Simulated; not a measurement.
InP3: a faulty run and its cure

The input below was meant for crystalline InP3, with PBE, plane waves and PAW.

```yaml
crystal:
  lattice:
    - [3.7244993001, 2.1503406735, 3.295]
    - [-3.7244993001, 2.1503406735, 3.295]
    - [0.0, -4.300681347, 3.295]
  atoms:
    - { symbol: In, position: [0.2755, 0.2755, 0.2755] }
    - { symbol: In, position: [0.7245, 0.7245, 0.7245] }
    - { symbol: P, position: [0.7963, 0.2414, 0.7963] }
    - { symbol: P, position: [0.7963, 0.7963, 0.2414] }
    - { symbol: P, position: [0.2414, 0.7963, 0.7963] }
    - { symbol: P, position: [0.2037, 0.7586, 0.2037] }
    - { symbol: P, position: [0.7586, 0.2037, 0.2037] }
    - { symbol: P, position: [0.2037, 0.2037, 0.7586] }
basis:
  ecutwfc: 420
kpoints:
  mp_grid: { grid: [1, 1, 1] }
hamiltonian:
  xc: pbe
scf:
  occupations: { method: gaussian, width: 0.1 }
output:
  forces: true
  stress: true
  eigenvalues: true
```

Command:

```bash
dft run input.yaml --threads 2 --pin off --max-ram 5120MiB --backend cpu --events-out ev --progress --plain --runs-dir out
```

From the log (HF is the Harris–Foulkes energy, dr2 the density residual in eV):

```text
Pseudopotential: In, paw, valence charge 13, recommended cutoff 420 eV (normal)
Pseudopotential: P, paw, valence charge 5, recommended cutoff 420 eV (normal)
Crystal: 8 atoms, lattice volume = 158.337 Å³
Basis set: ecut = 420 eV, 3089 PW (Γ), exchange–correlation on 80×80×80 points (8 copies of the dense FFT grid, shifted against one another)
Bands: 36, of which v1, the nominal top of the filled ones, is band 28 counted from 1 (27 counted from 0)
Symmetry: 12 space group operations
Space group: R-3m (ITA 166), of the structure as read, at distance tolerance 5.4e-5 Å
k-points: 1
Initial density: superposition of atomic densities, corrected by the library's trained network
SCF iter   1: HF=-15731.674291 eV  Δρ=1.97e-2  dr2=6.65e-1
SCF iter   2: HF=-15731.550962 eV  Δρ=1.10e-2  dr2=1.90e-1
SCF iter   3: HF=-15731.512136 eV  Δρ=1.09e-3  dr2=2.39e-3
SCF iter   4: HF=-15731.512834 eV  Δρ=3.82e-4  dr2=2.93e-4
automatic band count: iteration 4 solves 34 bands in place of 36: the levels show a gap, and the empty bands left out lie too high to hold charge; the band table lists the bands solved (type scf.n_extra_bands for more)
SCF iter   5: HF=-15731.513124 eV  Δρ=9.34e-5  dr2=1.91e-5
SCF iter   6: HF=-15731.513151 eV  Δρ=2.64e-5  dr2=1.28e-6
SCF iter   7: HF=-15731.513153 eV  Δρ=1.09e-5  dr2=2.56e-7
SCF iter   8: F=-15731.513153 eV  HF=-15731.513153 eV  Δρ=2.28e-6  dr2=1.12e-8
SCF 1 converged in 8 iterations: F = -15731.513153 eV  dr2 = 1.12e-8
SCF converged after 8 iterations
Free energy (F): -15731.513153 eV
E sigma→0 (E₀):  -15731.512912 eV
Entropy (-TS):   -0.000482 eV (-0.060 meV/atom)
Fermi energy:    7.989500 eV
--- Forces (eV/Å), atoms counted from 1 ---
  atom   1  In     0.00000000     0.00000000    -2.67797443
  atom   2  In     0.00000000    -0.00000000     2.67797443
  atom   3  P     -0.05145043     0.02970492    -1.39737054
  atom   4  P      0.00000000    -0.05940984    -1.39737054
  atom   5  P      0.05145043     0.02970492    -1.39737054
  atom   6  P      0.05145043    -0.02970492     1.39737054
  atom   7  P     -0.05145043    -0.02970492     1.39737054
  atom   8  P     -0.00000000     0.05940984     1.39737054
--- Stress (GPa, compression-positive) ---
        8.850130      -0.000000       0.000000
       -0.000000       8.850130       0.000000
        0.000000       0.000000     -17.970635
  P = ⅓ Tr σ = -0.0901 GPa (-0.901 kbar)
```

Task: Which fault does the input hold?
A. An atom listed twice
B. Cartesian positions typed as fractional ones
C. A charge on a gapped cell under fixed occupations
D. One k-point for a metal
E. A Hubbard U on a shell that the atom lacks

Result: D. One point can't sample a Fermi surface. The cure is a converged mesh.

Fix:

```diff
 kpoints:
-  mp_grid: { grid: [1, 1, 1] }
+  mp_grid: { grid: [6, 6, 6] }
```

The mended run converges, with a pressure of 3.09 GPa, a largest force of 0.178 eV/Å, no gap. The faulty run's energy lay 140 meV per atom lower.

The mended run took 26 s on 2 threads of AMD EPYC (Zen 3) (shared host), peak memory 0.52 GiB.